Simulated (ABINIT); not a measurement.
# ZrB (Fm-3m) in ABINIT: further runs

The runs below take ZrB through relaxation of cell and atoms, single point, with PBE.

Program: ABINIT 10.8.3 (patched build). These are calculated values, not measurements. Logs are shortened: lines on timing, memory, paths and dates and some standing lists are left out, and cuts for length are marked. The log counts tension as positive stress, the text compression.

### 1 Starting point

It takes space group Fm-3m (No. 225, cubic). The conventional cell has a = 4.650 Å, b = 4.650 Å, c = 4.650 Å, α = 90.00°, β = 90.00°, γ = 90.00°. Around Zr (site symmetry m-3m) lie 6 B at 2.33 Å. B (site symmetry m-3m) has 6 Zr at 2.33 Å as nearest neighbours.

### 2 Relaxation of cell and atoms, PBE

Contents of run.abi:

```
# Pseudopotentials
pp_dirpath "./"
pseudos "Zr.GGA_PBE-dft.xml, B.GGA_PBE-dft.xml"

# Structure
acell 6.2135074315 6.2135074315 6.2135074315
rprim
     0.0000000000     0.7071067812     0.7071067812
     0.7071067812     0.0000000000     0.7071067812
     0.7071067812     0.7071067812     0.0000000000
ntypat 2
znucl 40 5
natom 2
typat 1 2
chkprim 0
chksymtnons 0
tolsym 1.0e-6
xred
            0.0            0.0            0.0
            1/2            1/2            1/2

# Plane-wave basis
ecut 15.4
pawecutdg 30.8
pawxcdev 0
pawovlp -1
ecutsm 0.5

# k points
kptopt 1
ngkpt 8 8 8
nshiftk 1
shiftk 0.0 0.0 0.0

# Exchange and correlation
ixc 11

# Bands and occupations
nband 12
occopt 3
tsmear 0.00183747

# SCF cycle
nstep 80
tolvrs 1.0e-10

# Output
iomode 3
prteig 0
prtebands 0
prtwf 0
prtden 0

# Relaxation
ionmov 2
optcell 2
ntime 50
tolmxf 2.0e-5
dilatmx 1.08
```

Potentials or basis: unnamed-code PAW PBE default generated set, frozen core.

Started as:

```bash
mpirun --bind-to none -np 4 abinit run.abi > log 2>&1
```

run.abo:

```text
[... set-up lines left out ...]
 ETOT  1  -50.339186180427    -5.034E+01 3.354E-01 6.980E+00
 ETOT  2  -50.380393103381    -4.121E-02 1.179E-02 7.570E-01
 ETOT  3  -50.378799296142     1.594E-03 3.247E-04 8.964E-02
 ETOT  4  -50.378819024737    -1.973E-05 1.095E-04 8.315E-03
 ETOT  5  -50.378808152933     1.087E-05 8.449E-05 3.216E-03
 ETOT  6  -50.378801531105     6.622E-06 4.655E-05 8.942E-05
 ETOT  7  -50.378801573310    -4.221E-08 4.908E-05 6.126E-05
 ETOT  8  -50.378801457640     1.157E-07 2.165E-05 1.607E-05
 ETOT  9  -50.378801422813     3.483E-08 3.069E-05 1.595E-07
 ETOT 10  -50.378801423221    -4.074E-10 1.323E-05 3.575E-08
 ETOT 11  -50.378801423123     9.724E-11 1.855E-05 1.007E-10
 ETOT 12  -50.378801423127    -3.517E-12 7.936E-06 5.258E-10
 ETOT 13  -50.378801423125     1.656E-12 1.105E-05 4.158E-12

 At SCF step   13       nres2   =  4.16E-12 < tolvrs=  1.00E-10 =>converged.

 Cartesian components of stress tensor (hartree/bohr^3)
  sigma(1 1)= -1.18985113E-03  sigma(3 2)=  0.00000000E+00
  sigma(2 2)= -1.18985113E-03  sigma(3 1)=  0.00000000E+00
  sigma(3 3)= -1.18985113E-03  sigma(2 1)=  0.00000000E+00

--- !ResultsGS
iteration_state: {dtset: 1, itime: 1, icycle: 1, }
comment   : Summary of ground state results
lattice_vectors:
- [  0.0000000,   4.3936132,   4.3936132, ]
- [  4.3936132,   0.0000000,   4.3936132, ]
- [  4.3936132,   4.3936132,   0.0000000, ]
lattice_lengths: [   6.21351,    6.21351,    6.21351, ]
lattice_angles: [ 60.000,  60.000,  60.000, ] # degrees, (23, 13, 12)
lattice_volume:   1.6962719E+02
convergence: {deltae:  1.656E-12, res2:  4.158E-12, residm:  1.105E-05, diffor: null, }
etotal    :  -5.03788014E+01
entropy   :   0.00000000E+00
fermie    :   3.31626669E-01
cartesian_stress_tensor: # hartree/bohr^3
- [ -1.18985113E-03,   0.00000000E+00,   0.00000000E+00, ]
- [  0.00000000E+00,  -1.18985113E-03,   0.00000000E+00, ]
- [  0.00000000E+00,   0.00000000E+00,  -1.18985113E-03, ]
pressure_GPa:   3.5007E+01
xred      :
- [  0.0000E+00,   0.0000E+00,   0.0000E+00, Zr]
- [  5.0000E-01,   5.0000E-01,   5.0000E-01,  B]
cartesian_forces: # hartree/bohr
- [ -0.00000000E+00,  -0.00000000E+00,  -0.00000000E+00, ]
- [ -0.00000000E+00,  -0.00000000E+00,  -0.00000000E+00, ]
force_length_stats: {min:   0.00000000E+00, max:   0.00000000E+00, mean:   0.00000000E+00, }
...

 Integrated electronic density in atomic spheres:
 ------------------------------------------------
 Atom  Sphere_radius  Integrated_density
    1        2.63806         10.49814537
    2        2.17696          3.07896254

---OUTPUT-----------------------------------------------------------------------

 Cartesian coordinates (xcart) [bohr]
  0.00000000000000E+00  0.00000000000000E+00  0.00000000000000E+00
  4.39361323985024E+00  4.39361323985024E+00  4.39361323985024E+00
 Reduced coordinates (xred)
  0.00000000000000E+00  0.00000000000000E+00  0.00000000000000E+00
  5.00000000000000E-01  5.00000000000000E-01  5.00000000000000E-01
 Cartesian forces (fcart) [Ha/bohr]; max,rms= 0.00000E+00 0.00000E+00 (free atoms)
 -0.00000000000000E+00 -0.00000000000000E+00 -0.00000000000000E+00
 -0.00000000000000E+00 -0.00000000000000E+00 -0.00000000000000E+00
 Gradient of E wrt nuclear positions in reduced coordinates (gred)
  0.00000000000000E+00  0.00000000000000E+00  0.00000000000000E+00
  0.00000000000000E+00  0.00000000000000E+00  0.00000000000000E+00
 Scale of Primitive Cell (acell) [bohr]
  6.21350743150000E+00  6.21350743150000E+00  6.21350743150000E+00
 Real space primitive translations (rprimd) [bohr]
  0.00000000000000E+00  4.39361323985024E+00  4.39361323985024E+00
  4.39361323985024E+00  0.00000000000000E+00  4.39361323985024E+00
  4.39361323985024E+00  4.39361323985024E+00  0.00000000000000E+00
 Unitary Cell Volume (ucvol) [Bohr^3]=  1.69627190294581E+02
 Angles (23,13,12)= [degrees]
  6.00000000000000E+01  6.00000000000000E+01  6.00000000000000E+01
 Lengths [Bohr]
  6.21350743161821E+00  6.21350743161821E+00  6.21350743161821E+00
 Stress tensor in cartesian coordinates (strten) [Ha/bohr^3]
 -1.18985113083284E-03  0.00000000000000E+00  0.00000000000000E+00
[... 337 lines left out ...]
etotal    :  -5.03941906E+01
entropy   :   0.00000000E+00
fermie    :   2.73793983E-01
cartesian_stress_tensor: # hartree/bohr^3
- [ -3.67603970E-08,   0.00000000E+00,   0.00000000E+00, ]
- [  0.00000000E+00,  -3.67603970E-08,   0.00000000E+00, ]
- [  0.00000000E+00,   0.00000000E+00,  -3.67603970E-08, ]
pressure_GPa:   1.0815E-03
xred      :
- [  0.0000E+00,   0.0000E+00,   0.0000E+00, Zr]
- [  5.0000E-01,   5.0000E-01,   5.0000E-01,  B]
cartesian_forces: # hartree/bohr
- [ -0.00000000E+00,  -0.00000000E+00,  -0.00000000E+00, ]
- [ -0.00000000E+00,  -0.00000000E+00,  -0.00000000E+00, ]
force_length_stats: {min:   0.00000000E+00, max:   0.00000000E+00, mean:   0.00000000E+00, }
...

 Integrated electronic density in atomic spheres:
 ------------------------------------------------
 Atom  Sphere_radius  Integrated_density
    1        2.63806         10.12752444
    2        2.17696          2.77281674

---OUTPUT-----------------------------------------------------------------------

 Cartesian coordinates (xcart) [bohr]
  0.00000000000000E+00  0.00000000000000E+00  0.00000000000000E+00
  4.63441710663679E+00  4.63441710663679E+00  4.63441710663679E+00
 Reduced coordinates (xred)
  0.00000000000000E+00  0.00000000000000E+00  0.00000000000000E+00
  5.00000000000000E-01  5.00000000000000E-01  5.00000000000000E-01
 Cartesian forces (fcart) [Ha/bohr]; max,rms= 0.00000E+00 0.00000E+00 (free atoms)
 -0.00000000000000E+00 -0.00000000000000E+00 -0.00000000000000E+00
 -0.00000000000000E+00 -0.00000000000000E+00 -0.00000000000000E+00
 Gradient of E wrt nuclear positions in reduced coordinates (gred)
  0.00000000000000E+00  0.00000000000000E+00  0.00000000000000E+00
  0.00000000000000E+00  0.00000000000000E+00  0.00000000000000E+00
 Scale of Primitive Cell (acell) [bohr]
  6.55405552589963E+00  6.55405552589963E+00  6.55405552589963E+00
 Real space primitive translations (rprimd) [bohr]
  0.00000000000000E+00  4.63441710663679E+00  4.63441710663679E+00
  4.63441710663679E+00  0.00000000000000E+00  4.63441710663679E+00
  4.63441710663679E+00  4.63441710663679E+00  0.00000000000000E+00
 Unitary Cell Volume (ucvol) [Bohr^3]=  1.99074370622822E+02
 Angles (23,13,12)= [degrees]
  6.00000000000000E+01  6.00000000000000E+01  6.00000000000000E+01
 Lengths [Bohr]
  6.55405552589962E+00  6.55405552589962E+00  6.55405552589962E+00
 Stress tensor in cartesian coordinates (strten) [Ha/bohr^3]
 -3.67603970284625E-08  0.00000000000000E+00  0.00000000000000E+00
  0.00000000000000E+00 -3.67603970354013E-08  0.00000000000000E+00
  0.00000000000000E+00  0.00000000000000E+00 -3.67603970388708E-08
 Total energy (etotal) [Ha]= -5.03941905896321E+01

 Difference of energy with previous step (new-old):
           Absolute (Ha)=-1.49596E-07
           Relative     =-2.96852E-09

 At Broyd/MD step   5, gradients are converged :
  max grad (force/stress) = 3.6760E-06 < tolmxf= 2.0000E-05 ha/bohr (free atoms)

================================================================================

 ----iterations are completed or convergence reached----

 Mean square residual over all n,k,spin=   11.682E-12; max=  21.720E-10
 reduced coordinates (array xred) for    2 atoms
       0.000000000000      0.000000000000      0.000000000000
       0.500000000000      0.500000000000      0.500000000000
 rms dE/dt=  0.0000E+00; max dE/dt=  0.0000E+00; dE/dt below (all hartree)
    1       0.000000000000      0.000000000000      0.000000000000
    2       0.000000000000      0.000000000000      0.000000000000

 cartesian coordinates (angstrom) at end:
    1      0.00000000000000     0.00000000000000     0.00000000000000
    2      2.45242791698745     2.45242791698745     2.45242791698745

 cartesian forces (hartree/bohr) at end:
    1     -0.00000000000000    -0.00000000000000    -0.00000000000000
    2     -0.00000000000000    -0.00000000000000    -0.00000000000000
 frms,max,avg= 0.0000000E+00 0.0000000E+00   0.000E+00  0.000E+00  0.000E+00 h/b

 cartesian forces (eV/Angstrom) at end:
    1     -0.00000000000000    -0.00000000000000    -0.00000000000000
    2     -0.00000000000000    -0.00000000000000    -0.00000000000000
 frms,max,avg= 0.0000000E+00 0.0000000E+00   0.000E+00  0.000E+00  0.000E+00 e/A
 length scales=  6.554055525900  6.554055525900  6.554055525900 bohr
              =  3.468256820946  3.468256820946  3.468256820946 angstroms
 Fermi (or HOMO) energy (hartree) =   0.27379   Average Vxc (hartree)=  -0.42173
 Eigenvalues (hartree) for nkpt=  29  k points:
 kpt#   1, nband= 12, wtk=  0.00195, kpt=  0.0000  0.0000  0.0000 (reduced coord)
  -1.47204   -0.65726   -0.65726   -0.65726   -0.02247    0.33686    0.33686    0.33686
   0.38802    0.38802    0.39888    0.39888
      occupation numbers for kpt#   1
   2.00000    2.00000    2.00000    2.00000    2.00000    0.00000    0.00000    0.00000
   0.00000    0.00000    0.00000    0.00000
 prteigrs : prtvol=0 or 1, do not print more k-points.

--- !EnergyTerms
iteration_state     : {dtset: 1, itime: 5, icycle: 1, }
comment             : Components of total free energy in Hartree
kinetic             :  1.39187732208671E+01
hartree             :  7.29076351086254E+00
xc                  : -7.11589971658234E+00
Ewald energy        : -4.20735039111767E+01
psp_core            :  2.61106781611309E+00
local_psp           : -2.60759090836015E+01
PAW spherical_terms :  1.05091635788329E+00
internal            : -5.03937918056345E+01
'-kT*entropy'       : -3.98349163049975E-04
total_energy        : -5.03941901547975E+01
total_energy_eV     : -1.37129577285561E+03
...

--- !EnergyTermsDC
iteration_state     : {dtset: 1, itime: 5, icycle: 1, }
comment             : '"Double-counting" decomposition of free energy'
band_energy         : -5.65552627539560E+00
Ewald energy        : -4.20735039111767E+01
psp_core            :  2.61106781611309E+00
xc_dc               : -5.99592179428389E+00
PAW spherical_terms :  7.20091924274012E-01
internal            : -5.03937922404691E+01
'-kT*entropy'       : -3.98349163049975E-04
total_energy_dc     : -5.03941905896321E+01
total_energy_dc_eV  : -1.37129578468806E+03
...

--- !EnergyTermsWithPAWCore
iteration_state     : {dtset: 1, itime: 5, icycle: 1, }
comment             : 'Components of total free energy, including PAW core contributions'
Total energy        : -3.55723758671803E+03
Total energy DC     : -3.55723758715287E+03
Total energy (eV)   : -9.67973659409057E+04
Total energy DC (eV): -9.67973659527381E+04
...

 Cartesian components of stress tensor (hartree/bohr^3)
  sigma(1 1)= -3.67603970E-08  sigma(3 2)=  0.00000000E+00
  sigma(2 2)= -3.67603970E-08  sigma(3 1)=  0.00000000E+00
  sigma(3 3)= -3.67603970E-08  sigma(2 1)=  0.00000000E+00

-Cartesian components of stress tensor (GPa)         [Pressure=  1.0815E-03 GPa]
- sigma(1 1)= -1.08152822E-03  sigma(3 2)=  0.00000000E+00
- sigma(2 2)= -1.08152822E-03  sigma(3 1)=  0.00000000E+00
- sigma(3 3)= -1.08152822E-03  sigma(2 1)=  0.00000000E+00

== END DATASET(S) ==============================================================
================================================================================

 -outvars: echo values of variables after computation  --------
            acell      6.5540555259E+00  6.5540555259E+00  6.5540555259E+00 Bohr
           etotal     -5.0394190590E+01
            fcart     -0.0000000000E+00 -0.0000000000E+00 -0.0000000000E+00
                      -0.0000000000E+00 -0.0000000000E+00 -0.0000000000E+00
            rprim      0.0000000000E+00  7.0710678119E-01  7.0710678119E-01
                       7.0710678119E-01  0.0000000000E+00  7.0710678119E-01
                       7.0710678119E-01  7.0710678119E-01  0.0000000000E+00
           strten     -3.6760397028E-08 -3.6760397035E-08 -3.6760397039E-08
                       0.0000000000E+00  0.0000000000E+00  0.0000000000E+00
           xangst      0.0000000000E+00  0.0000000000E+00  0.0000000000E+00
                       2.4524279170E+00  2.4524279170E+00  2.4524279170E+00
             xred      0.0000000000E+00  0.0000000000E+00  0.0000000000E+00
                       5.0000000000E-01  5.0000000000E-01  5.0000000000E-01
 Calculation completed.
```

Wall time 39 s (4 MPI ranks of Arm Neoverse V2, shared host); peak memory 0.76 GiB.

What came out:

* Free energy: -1371.2958 eV
* Relaxed volume: 14.75 Å³/atom
* Relaxed cell: a = 3.468 Å, b = 3.468 Å, c = 3.468 Å, α = 60.00°, β = 60.00°, γ = 60.00°
* Space group after relaxing (to 0.05 Å): Fm-3m (No. 225)
* Energy gained by relaxing: 209.4 meV/atom
* Ionic steps: 5
* Pressure after relaxing: 0.0 GPa
* Band gap on the k mesh: none (metal or under the smearing width)

The path:
```
step  energy change (eV)  largest force (eV/Å)  pressure (GPa)  volume (Å³)
   1              0.0000                0.0000           35.01        25.14
   2             -0.3727                0.0000            9.80        27.93
   3             -0.4177                0.0000            1.39        29.25
   4             -0.4188                0.0000            0.08        29.48
   5             -0.4188                0.0000            0.00        29.50
```

Final structure:
```
Zr B
1.0
     0.00000    2.45243    2.45243
     2.45243    0.00000    2.45243
     2.45243    2.45243    0.00000
Zr B
1 1
Cartesian
  0.0000 0.0000 0.0000
  2.4524 2.4524 2.4524
```

Caveat: the volume moved by over 15 %; the volume moved by +17 % from the deposited cell, more than functionals usually miss; the atomic spheres overlap. PBE usually gives volumes a little too large and moduli too small.

### 3 Single point, PBE (cell relaxed)

Contents of run.abi:

```
pp_dirpath "./"
pseudos "Zr.GGA_PBE-dft.xml, B.GGA_PBE-dft.xml"

acell 3*1.0
rprim
     0.0000000000     4.6344171092     4.6344171092
     4.6344171092     0.0000000000     4.6344171092
     4.6344171092     4.6344171092     0.0000000000
ntypat 2
znucl 40 5
natom 2
typat 1 2
xred
     0.0000000000     0.0000000000     0.0000000000
     0.5000000000     0.5000000000     0.5000000000
chkprim 0
chksymtnons 0
tolsym 1.0e-6

ecut 419.055348 eV
pawecutdg 30.8
pawxcdev 0

kptopt 1
ngkpt 8 8 8
nshiftk 1
shiftk 0.0 0.0 0.0

ixc 11

nband 12
occopt 3
tsmear 0.05 eV

nstep 100
tolvrs 1.0e-9

iomode 3
prtwf 0
prtden 0
prteig 0
prtebands 0
```

Potentials or basis: unnamed-code PAW PBE default generated set, frozen core.

Started as:

```bash
mpirun --bind-to none -np 4 abinit run.abi > log 2>&1
```

Run time: 16 s. Hardware: 4 MPI ranks of Arm Neoverse V2, shared host; peak memory 0.72 GiB.

It converged, with:

```
Free energy            : -1371.2962 eV
Pressure               : -0.1 GPa
Band gap on the k mesh : none (metal or under the smearing width)
```

Levels at points of the mesh, in eV from the Fermi level:
```tsv
k point	band 5	band 6	band 7	band 8	band 9	band 10	band 11	band 12
(0.00, 0.00, 0.00)	-8.06	1.72	1.72	1.72	3.11	3.11	3.40	3.40
(0.50, 0.00, 0.00)	-4.21	-3.82	-1.18	-1.18	4.78	4.78	6.05	7.46
(0.50, 0.50, 0.00)	-6.12	-0.82	-0.80	2.02	2.02	4.52	5.69	5.69
```

Caveat: the atomic spheres overlap.
